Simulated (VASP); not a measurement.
# SnS (Fm-3m) in VASP: a series of runs

The runs below take SnS through G0W0 quasiparticle levels, with PBE.

Everything below comes from runs of VASP 6.6.1. Logs are shortened: lines on timing, memory, paths and dates and some standing lists are left out, and cuts for length are marked.

## Step 1: Starting point

Symmetry: Fm-3m, No. 225, cubic system. The conventional cell has a = 5.800 Å, b = 5.800 Å, c = 5.800 Å, α = 90.00°, β = 90.00°, γ = 90.00°. Sn (site symmetry m-3m) has 6 S at 2.90 Å as nearest neighbours. Around S (site symmetry m-3m) lie 6 Sn at 2.90 Å.

Measurements of this composition are mostly on another form, of space group No. 62.

## Step 2: G0W0 quasiparticle levels, PBE

POSCAR

```
SnS
1.0
    0.0000000000      2.9000000000      2.9000000000
    2.9000000000      0.0000000000      2.9000000000
    2.9000000000      2.9000000000      0.0000000000
Sn S
1 1
Direct
    0.5000000000      0.5000000000      0.5000000000
    0.0000000000      0.0000000000      0.0000000000
```

INCAR.step1

```
SYSTEM = SnS
ALGO = Fast
EDIFF = 1E-8
ENCUT = 450
GGA = PE
ISMEAR = 0
LASPH = .TRUE.
LCHARG = .FALSE.
LREAL = .FALSE.
LWAVE = .TRUE.
NELM = 100
PREC = Accurate
SIGMA = 0.01
```

INCAR.step2

```
SYSTEM = SnS
ALGO = Exact
EDIFF = 1E-8
ENCUT = 450
GGA = PE
ISMEAR = 0
ISTART = 1
LASPH = .TRUE.
LCHARG = .FALSE.
LOPTICS = .TRUE.
LREAL = .FALSE.
LWAVE = .TRUE.
NBANDS = 39
NELM = 1
PREC = Accurate
SIGMA = 0.01
```

INCAR.step3

```
SYSTEM = SnS
ALGO = EVGW0
EDIFF = 1E-8
ENCUT = 450
ENCUTGW = 100
GGA = PE
ISMEAR = 0
ISTART = 1
LASPH = .TRUE.
LCHARG = .FALSE.
LREAL = .FALSE.
LWAVE = .FALSE.
NBANDS = 39
NBANDSGW = 18
NELMGW = 1
NOMEGA = 48
PREC = Accurate
PRECFOCK = Fast
SIGMA = 0.01
```

KPOINTS

```
k-points
0
G
  2 2 2
  0 0 0
```

Potentials or basis: VASP PAW PBE potentials, release 64 (Sn_d_GW, S_GW).

Launch:

```bash
$ cat potpaw_PBE.64/Sn_d_GW/POTCAR potpaw_PBE.64/S_GW/POTCAR > POTCAR
$ cp INCAR.step1 INCAR
$ mpirun -np 1 vasp_std > vasp.out
$ cp INCAR.step2 INCAR
$ mpirun -np 1 vasp_std > vasp.out
$ cp INCAR.step3 INCAR
$ mpirun -np 1 vasp_std > vasp.out
```

OUTCAR:

```text
SYSTEM = SnS
   EDIFF = 1E-8
   ENCUT = 450
   ENCUTGW = 100
   GGA = PE
   ISMEAR = 0
   ISTART = 1
   LASPH = .TRUE.
   LREAL = .FALSE.
   NELMGW = 1
   PREC = Accurate
   PRECFOCK = Fast

 Found      3 irreducible k-points:

 Following reciprocal coordinates:
            Coordinates               Weight
  0.000000  0.000000  0.000000      1.000000
  0.500000  0.000000  0.000000      4.000000
  0.500000  0.500000  0.000000      3.000000
   k-points           NKPTS =      3   k-points in BZ     NKDIM =      8   number of bands    NBANDS=     39
   number of dos      NEDOS =    301   number of ions     NIONS =      2
   total plane-waves  NPLWV =  21952
   dimension x,y,z NGX =    28 NGY =   28 NGZ =   28
   dimension x,y,z NGXF=    56 NGYF=   56 NGZF=   56
   ions per type =               1   1
   NGX,Y,Z   is equivalent  to a cutoff of  11.35, 11.35, 11.35 a.u.
   NGXF,Y,Z  is equivalent  to a cutoff of  22.70, 22.70, 22.70 a.u.
 SYSTEM =  SnS
   PREC   = accura    normal or accurate (medium, high low for compatibility)
   ISTART =      1    job   : 0-new  1-cont  2-samecut
   ICHARG =      0    charge: 1-file 2-atom 10-const
   ISPIN  =      1    spin polarized calculation?
   LNONCOLLINEAR =      F non collinear calculations
   LSORBIT =      F    spin-orbit coupling
   LASPH  =      T    aspherical Exc in radial PAW
   ENCUT  =  450.0 eV  33.07 Ry    5.75 a.u.   7.09  7.09  7.09*2*pi/ulx,y,z
   NELM   =     60;   NELMIN=  2; NELMDL=  0     # of ELM steps
   EDIFF  = 0.1E-07   stopping-criterion for ELM
   LREAL  =      F    real-space projection
   EDIFFG = 0.1E-06   stopping-criterion for IOM
   NSW    =      0    number of steps for IOM
   IBRION =     -1    ionic relax: 0-MD 1-quasi-New 2-CG
   NFREE  =      0    steps in history (QN), initial steepest desc. (CG)
   ISIF   =      0    stress and relaxation
   ISYM   =      3    0-nonsym 1-usesym 2-fastsym
   POTIM  = 0.5000    time-step for ionic-motion
   TEBEG  =    0.0;   TEEND  =   0.0 temperature during run
   PSTRESS=    0.0 pullay stress
   NELECT =      20.0000    total number of electrons
   NUPDOWN=      -1.0000    fix difference up-down
   EMIN   =  10.00;   EMAX   =-10.00  energy-range for DOS
   EFERMI =   0.00;   METHOD = LEGACY
   ISMEAR =     0;   SIGMA  =   0.01  broadening in eV -4-tet -1-fermi 0-gaus
   EFERMI_NEDOS =   21; number of points for ismear=-14 and -15
   IALGO  =     38    algorithm
   IMIX   =      4    mixing-type and parameters
     AMIX     =   0.40;   BMIX     =  1.00
     AMIX_MAG =   1.60;   BMIX_MAG =  1.00
  volume/ion in A,a.u.               =      24.39       164.59
  Fermi-wavevector in a.u.,A,eV,Ry     =   1.216214  2.298312 20.125434  1.479178
  Thomas-Fermi vector in A             =   2.351576
   LORBIT       =      0    0 simple, 1 ext, 2 COOP (PROOUT), +10 PAW based schemes
   GGA     = PE    functional components
   LHFCALC =     T    Hartree Fock is set to
   PRECFOCK=fast      Normal, Fast or Accurate (Low or Medium for compatibility)
   ENCUT4O =  -1.0   cutoff for four orbital integrals eV
   NKREDX  =     1    reduce k-point grid by
   NKREDY  =     1    reduce k-point grid by
   NKREDZ  =     1    reduce k-point grid by
   AEXX    =    1.0000 exact exchange contribution
   HFSCREEN=    0.0000 screening length (either q_TF or 0.3 A-1)
   HFSCREENC=   0.0000 screening length for correlation (either q_TF or 0.3 A-1)
   ENCUTFOCK=  -1.0 apply spherical cutoff to Coloumb kernel
   IVDW    =     0    specifies the selected vdW correction
   LEPSILON=     F    determine dielectric tensor
   LRPA    =     F    only Hartree local field effects (RPA)
   LRPAFORCE           =     F    calculate RPA forces
   ENCUTGW             = 100.0    cutoff for response function in eV
   ENCUTGWSOFT         =  80.0    soft cutoff for Coulomb kernel in GW response function in eV
   ENCUTLF             =  -1.0    cutoff for local field effects
   NELMGW              =     1    number of iterations in solving QP/BSE equation
   NELMHF              =     1    number of iterations in the inner HF iteration
   NKREDLFX            =     1    NKREDLFY  =   1   NKREDLFZ  =   1
 non-spin polarized calculation
 Gauss-broadening in eV      SIGMA  =   0.01
  energy-cutoff  :      450.00
  volume of cell :       48.78
 maximum number of plane-waves:      1067
  NGX = 16; NGY = 16; NGZ = 16
   NGX = 15   NGY = 15   NGZ = 15
 maximum number of plane-waves:       116
 NGX is ok and might be reduce to    14

 QP shifts <psi_nk| G(iteration)W_0 |psi_nk>: iteration 1
 for sc-GW calculations column KS-energies equals QP-energies in previous step
 and V_xc(KS)=  KS-energies - (<T + V_ion + V_H > + <T+V_H+V_ion>^1  + <V_x>^1)

 k-point   1 :       0.0000    0.0000    0.0000
  band No.  KS-energies  QP-energies   sigma(KS)   V_xc(KS)     V^pw_x(r,r')   Z            occupation Imag(sigma)

      1     -16.9360     -18.7549     -20.1812     -17.4996     -27.1249       0.6783       2.0000       0.8273
      2     -16.9360     -18.7549     -20.1812     -17.4996     -27.1249       0.6783       2.0000       0.8273
      3     -16.9360     -18.7549     -20.1812     -17.4996     -27.1249       0.6783       2.0000       0.8273
      4     -16.9360     -18.7549     -20.1812     -17.4996     -27.1249       0.6783       2.0000       0.8273
      5     -16.9360     -18.7549     -20.1812     -17.4996     -27.1249       0.6783       2.0000       0.8273
      6      -8.7995      -8.5794     -12.1040     -12.4565     -20.3391       0.6244       2.0000       1.8685
[... 10 lines left out ...]
     17      13.3219      14.1032      -9.6694     -10.7112      -4.9957       0.7500       0.0000      -0.5859
     18      13.3219      14.1032      -9.6694     -10.7112      -4.9957       0.7500       0.0000      -0.5859

 k-point   2 :       0.5000    0.0000    0.0000
  band No.  KS-energies  QP-energies   sigma(KS)   V_xc(KS)     V^pw_x(r,r')   Z            occupation Imag(sigma)

      1     -16.9453     -18.7863     -20.1927     -17.4925     -27.1497       0.6818       2.0000       0.8521
      2     -16.9453     -18.7863     -20.1927     -17.4925     -27.1497       0.6818       2.0000       0.8521
      3     -16.9334     -18.7435     -20.1601     -17.4942     -27.1042       0.6790       2.0000       0.8566
      4     -16.9178     -18.7263     -20.2051     -17.5194     -27.1278       0.6734       2.0000       0.8143
      5     -16.9178     -18.7263     -20.2051     -17.5194     -27.1278       0.6734       2.0000       0.8143
      6      -7.6683      -7.4830     -13.0320     -13.3163     -21.0037       0.6519       2.0000       1.7238
[... 10 lines left out ...]
     17      15.6321      16.4194      -9.0904     -10.1364      -3.9452       0.7527       0.0000      -0.7447
     18      17.0135      17.5624      -8.7214      -9.4225      -3.3855       0.7830       0.0000      -0.9851

 k-point   3 :       0.5000    0.5000    0.0000
  band No.  KS-energies  QP-energies   sigma(KS)   V_xc(KS)     V^pw_x(r,r')   Z            occupation Imag(sigma)

      1     -16.9697     -18.7768     -20.1141     -17.4579     -27.1466       0.6803       2.0000       0.8747
      2     -16.9462     -18.7545     -20.1540     -17.4793     -27.0942       0.6761       2.0000       0.8374
      3     -16.9243     -18.7518     -20.2173     -17.5216     -27.1742       0.6780       2.0000       0.8171
      4     -16.9119     -18.7081     -20.1934     -17.5236     -27.1144       0.6728       2.0000       0.8089
      5     -16.9119     -18.7081     -20.1934     -17.5236     -27.1144       0.6728       2.0000       0.8089
      6      -7.3362      -7.1920     -13.3766     -13.6086     -21.2453       0.6210       2.0000       1.5471
[... 10 lines left out ...]
     17      17.2887      18.2784      -9.5211     -10.8820      -4.2877       0.7273       0.0000      -0.7491
     18      17.6219      18.3865      -9.2705     -10.2836      -4.3733       0.7547       0.0000      -0.6464
```

It took 34 s on 1 thread of Intel Xeon Platinum 8488C (Sapphire Rapids), shared host; peak memory 0.25 GiB.

The run converged, but some of its settings lie outside the range that counts as converged, so its numbers aren't taken as properties of the crystal.

Results:

| Item | Value |
| --- | --- |
| Band gap on the k mesh, mean-field level | 0.64 eV, direct |
| Quasiparticle gap | 1.32 eV |
| Least direct quasiparticle gap | 1.32 eV |

Caveat: the k mesh is coarse (spacing up to 0.94 Å⁻¹), so the values aren't converged; bands, screening cutoff and mesh are small and nothing is extrapolated, so the quasiparticle values aren't converged; spin-orbit coupling is left out, which moves the levels of the heavy elements.

## Step 3: G0W0 quasiparticle levels, PBE

POSCAR is that of step 2.

INCAR.step1 is that of step 2.

Changes to INCAR.step2 since step 2:

```diff
@@ -12,3 +12,3 @@
 LWAVE = .TRUE.
-NBANDS = 39
+NBANDS = 68
 NELM = 1
```

Changes to INCAR.step3 since step 2:

```diff
@@ -4,3 +4,3 @@
 ENCUT = 450
-ENCUTGW = 100
+ENCUTGW = 150
 GGA = PE
@@ -12,3 +12,3 @@
 LWAVE = .FALSE.
-NBANDS = 39
+NBANDS = 68
 NBANDSGW = 18
```

KPOINTS is that of step 2.

Potentials or basis: VASP PAW PBE potentials, release 64 (Sn_d_GW, S_GW).

Launch:

```bash
$ cat potpaw_PBE.64/Sn_d_GW/POTCAR potpaw_PBE.64/S_GW/POTCAR > POTCAR
$ cp INCAR.step1 INCAR
$ mpirun -np 1 vasp_std > vasp.out
$ cp INCAR.step2 INCAR
$ mpirun -np 1 vasp_std > vasp.out
$ cp INCAR.step3 INCAR
$ mpirun -np 1 vasp_std > vasp.out
```

OUTCAR:

```text
SYSTEM = SnS
   EDIFF = 1E-8
   ENCUT = 450
   ENCUTGW = 150
   GGA = PE
   ISMEAR = 0
   ISTART = 1
   LASPH = .TRUE.
   LREAL = .FALSE.
   NELMGW = 1
   PREC = Accurate
   PRECFOCK = Fast

 Found      3 irreducible k-points:

 Following reciprocal coordinates:
            Coordinates               Weight
  0.000000  0.000000  0.000000      1.000000
  0.500000  0.000000  0.000000      4.000000
  0.500000  0.500000  0.000000      3.000000
   k-points           NKPTS =      3   k-points in BZ     NKDIM =      8   number of bands    NBANDS=     68
   number of dos      NEDOS =    301   number of ions     NIONS =      2
   total plane-waves  NPLWV =  21952
   dimension x,y,z NGX =    28 NGY =   28 NGZ =   28
   dimension x,y,z NGXF=    56 NGYF=   56 NGZF=   56
   ions per type =               1   1
   NGX,Y,Z   is equivalent  to a cutoff of  11.35, 11.35, 11.35 a.u.
   NGXF,Y,Z  is equivalent  to a cutoff of  22.70, 22.70, 22.70 a.u.
 SYSTEM =  SnS
   PREC   = accura    normal or accurate (medium, high low for compatibility)
   ISTART =      1    job   : 0-new  1-cont  2-samecut
   ICHARG =      0    charge: 1-file 2-atom 10-const
   ISPIN  =      1    spin polarized calculation?
   LNONCOLLINEAR =      F non collinear calculations
   LSORBIT =      F    spin-orbit coupling
   LASPH  =      T    aspherical Exc in radial PAW
   ENCUT  =  450.0 eV  33.07 Ry    5.75 a.u.   7.09  7.09  7.09*2*pi/ulx,y,z
   NELM   =     60;   NELMIN=  2; NELMDL=  0     # of ELM steps
   EDIFF  = 0.1E-07   stopping-criterion for ELM
   LREAL  =      F    real-space projection
   EDIFFG = 0.1E-06   stopping-criterion for IOM
   NSW    =      0    number of steps for IOM
   IBRION =     -1    ionic relax: 0-MD 1-quasi-New 2-CG
   NFREE  =      0    steps in history (QN), initial steepest desc. (CG)
   ISIF   =      0    stress and relaxation
   ISYM   =      3    0-nonsym 1-usesym 2-fastsym
   POTIM  = 0.5000    time-step for ionic-motion
   TEBEG  =    0.0;   TEEND  =   0.0 temperature during run
   PSTRESS=    0.0 pullay stress
   NELECT =      20.0000    total number of electrons
   NUPDOWN=      -1.0000    fix difference up-down
   EMIN   =  10.00;   EMAX   =-10.00  energy-range for DOS
   EFERMI =   0.00;   METHOD = LEGACY
   ISMEAR =     0;   SIGMA  =   0.01  broadening in eV -4-tet -1-fermi 0-gaus
   EFERMI_NEDOS =   21; number of points for ismear=-14 and -15
   IALGO  =     38    algorithm
   IMIX   =      4    mixing-type and parameters
     AMIX     =   0.40;   BMIX     =  1.00
     AMIX_MAG =   1.60;   BMIX_MAG =  1.00
  volume/ion in A,a.u.               =      24.39       164.59
  Fermi-wavevector in a.u.,A,eV,Ry     =   1.216214  2.298312 20.125434  1.479178
  Thomas-Fermi vector in A             =   2.351576
   LORBIT       =      0    0 simple, 1 ext, 2 COOP (PROOUT), +10 PAW based schemes
   GGA     = PE    functional components
   LHFCALC =     T    Hartree Fock is set to
   PRECFOCK=fast      Normal, Fast or Accurate (Low or Medium for compatibility)
   ENCUT4O =  -1.0   cutoff for four orbital integrals eV
   NKREDX  =     1    reduce k-point grid by
   NKREDY  =     1    reduce k-point grid by
   NKREDZ  =     1    reduce k-point grid by
   AEXX    =    1.0000 exact exchange contribution
   HFSCREEN=    0.0000 screening length (either q_TF or 0.3 A-1)
   HFSCREENC=   0.0000 screening length for correlation (either q_TF or 0.3 A-1)
   ENCUTFOCK=  -1.0 apply spherical cutoff to Coloumb kernel
   IVDW    =     0    specifies the selected vdW correction
   LEPSILON=     F    determine dielectric tensor
   LRPA    =     F    only Hartree local field effects (RPA)
   LRPAFORCE           =     F    calculate RPA forces
   ENCUTGW             = 150.0    cutoff for response function in eV
   ENCUTGWSOFT         = 120.0    soft cutoff for Coulomb kernel in GW response function in eV
   ENCUTLF             =  -1.0    cutoff for local field effects
   NELMGW              =     1    number of iterations in solving QP/BSE equation
   NELMHF              =     1    number of iterations in the inner HF iteration
   NKREDLFX            =     1    NKREDLFY  =   1   NKREDLFZ  =   1
 non-spin polarized calculation
 Gauss-broadening in eV      SIGMA  =   0.01
  energy-cutoff  :      450.00
  volume of cell :       48.78
 maximum number of plane-waves:      1067
  NGX = 16; NGY = 16; NGZ = 16
   NGX = 15   NGY = 15   NGZ = 15
 maximum number of plane-waves:       210

 QP shifts <psi_nk| G(iteration)W_0 |psi_nk>: iteration 1
 for sc-GW calculations column KS-energies equals QP-energies in previous step
 and V_xc(KS)=  KS-energies - (<T + V_ion + V_H > + <T+V_H+V_ion>^1  + <V_x>^1)

 k-point   1 :       0.0000    0.0000    0.0000
  band No.  KS-energies  QP-energies   sigma(KS)   V_xc(KS)     V^pw_x(r,r')   Z            occupation Imag(sigma)

      1     -16.9360     -19.0966     -20.6163     -17.4996     -27.1249       0.6933       2.0000       1.6505
      2     -16.9360     -19.0966     -20.6163     -17.4996     -27.1249       0.6933       2.0000       1.6505
      3     -16.9360     -19.0966     -20.6163     -17.4996     -27.1249       0.6933       2.0000       1.6505
      4     -16.9360     -19.0966     -20.6163     -17.4996     -27.1249       0.6933       2.0000       1.6505
      5     -16.9360     -19.0966     -20.6163     -17.4996     -27.1249       0.6933       2.0000       1.6505
      6      -8.7995      -8.9302     -12.6568     -12.4565     -20.3391       0.6524       2.0000       1.9907
[... 10 lines left out ...]
     17      13.3219      13.8309     -10.0393     -10.7112      -4.9957       0.7577       0.0000      -0.6340
     18      13.3219      13.8309     -10.0393     -10.7112      -4.9957       0.7577       0.0000      -0.6340

 k-point   2 :       0.5000    0.0000    0.0000
  band No.  KS-energies  QP-energies   sigma(KS)   V_xc(KS)     V^pw_x(r,r')   Z            occupation Imag(sigma)

      1     -16.9453     -19.1275     -20.6363     -17.4925     -27.1497       0.6941       2.0000       1.7047
      2     -16.9453     -19.1275     -20.6363     -17.4925     -27.1497       0.6941       2.0000       1.7047
      3     -16.9334     -19.0980     -20.5987     -17.4942     -27.1042       0.6973       2.0000       1.6380
      4     -16.9178     -19.0508     -20.6196     -17.5194     -27.1278       0.6880       2.0000       1.6439
      5     -16.9178     -19.0508     -20.6196     -17.5194     -27.1278       0.6880       2.0000       1.6439
      6      -7.6683      -7.8059     -13.5235     -13.3163     -21.0037       0.6640       2.0000       1.8111
[... 10 lines left out ...]
     17      15.6321      16.1343      -9.4721     -10.1364      -3.9452       0.7561       0.0000      -0.7926
     18      17.0135      17.3204      -9.0318      -9.4225      -3.3855       0.7855       0.0000      -1.0074

 k-point   3 :       0.5000    0.5000    0.0000
  band No.  KS-energies  QP-energies   sigma(KS)   V_xc(KS)     V^pw_x(r,r')   Z            occupation Imag(sigma)

      1     -16.9697     -19.1300     -20.5715     -17.4579     -27.1466       0.6938       2.0000       1.7206
      2     -16.9462     -19.1102     -20.5959     -17.4793     -27.0942       0.6943       2.0000       1.6286
      3     -16.9243     -19.0741     -20.6406     -17.5216     -27.1742       0.6893       2.0000       1.7013
      4     -16.9119     -19.0350     -20.6069     -17.5236     -27.1144       0.6886       2.0000       1.6391
      5     -16.9119     -19.0350     -20.6069     -17.5236     -27.1144       0.6886       2.0000       1.6391
      6      -7.3362      -7.4990     -13.8619     -13.6086     -21.2453       0.6428       2.0000       1.6704
[... 10 lines left out ...]
     17      17.2887      17.9178     -10.0272     -10.8820      -4.2877       0.7360       0.0000      -0.8265
     18      17.6219      18.0697      -9.6956     -10.2836      -4.3733       0.7616       0.0000      -0.6941
```

Run time: 34 s. Hardware: 1 thread of Intel Xeon Platinum 8488C (Sapphire Rapids), shared host; peak memory 0.25 GiB.

The run converged, but some of its settings lie outside the range that counts as converged, so its numbers aren't taken as properties of the crystal.

Results:

| Property | Result |
| --- | --- |
| Band gap on the k mesh, mean-field level | 0.64 eV, direct |
| Quasiparticle gap | 1.26 eV |
| Least direct quasiparticle gap | 1.26 eV |

Caveat: the k mesh is coarse (spacing up to 0.94 Å⁻¹), so the values aren't converged; bands, screening cutoff and mesh are small and nothing is extrapolated, so the quasiparticle values aren't converged; spin-orbit coupling is left out, which moves the levels of the heavy elements.

## Step 4: For comparison

An earlier run on the cell as given: functional PBEsol; potentials or basis VASP PAW PBE potentials, release 64 (Sn_d, S); cutoff 520 eV; k mesh 8 × 8 × 8; occupations fermi-dirac, width 0.05 eV; no spin polarisation.

* Pressure: -1.8 GPa
* Band gap on the k mesh: 0.67 eV, indirect (least direct gap 0.72 eV)
